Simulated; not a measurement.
Starting structure of a cell relaxation (symmetry kept):

```cif
data_structure
_symmetry_space_group_name_H-M 'Pnma'
_symmetry_Int_Tables_number 62
_cell_length_a 5.5334
_cell_length_b 3.1849
_cell_length_c 6.1313
_cell_angle_alpha 90.000
_cell_angle_beta 90.000
_cell_angle_gamma 90.000
_cell_volume 108.05
loop_
_atom_site_label
_atom_site_type_symbol
_atom_site_symmetry_multiplicity
_atom_site_Wyckoff_symbol
_atom_site_fract_x
_atom_site_fract_y
_atom_site_fract_z
_atom_site_occupancy
P1 P 4 c 0.68971 0.25000 0.06586 1
Ru1 Ru 4 c 0.48606 0.25000 0.70712 1
```

All numbers below come from an electronic-structure code, DFT PBE, scalar-relativistic, plane waves, PAW.

Cutoff 420 eV; k points 6×12×6 on the computed 8-atom cell (Γ-centred); Gaussian smearing, width 0.10 eV; no spin polarisation.

**Question.** What does it relax to?

**Answer.** The volume rises by 0.08 Å³/atom to 13.59 Å³/atom, and the energy falls by 3.5 meV/atom. Final structure:
```cif
data_structure
_symmetry_space_group_name_H-M 'Pnma'
_symmetry_Int_Tables_number 62
_cell_length_a 5.5516
_cell_length_b 3.1570
_cell_length_c 6.2025
_cell_angle_alpha 90.000
_cell_angle_beta 90.000
_cell_angle_gamma 90.000
_cell_volume 108.71
loop_
_atom_site_label
_atom_site_type_symbol
_atom_site_symmetry_multiplicity
_atom_site_Wyckoff_symbol
_atom_site_fract_x
_atom_site_fract_y
_atom_site_fract_z
_atom_site_occupancy
P1 P 4 c 0.69079 0.25000 0.06414 1
Ru1 Ru 4 c 0.49111 0.25000 0.70632 1
```

Cost: 1 run of about 3.7 core-minutes, on Intel Xeon (Skylake/Cascade Lake) (shared hosts).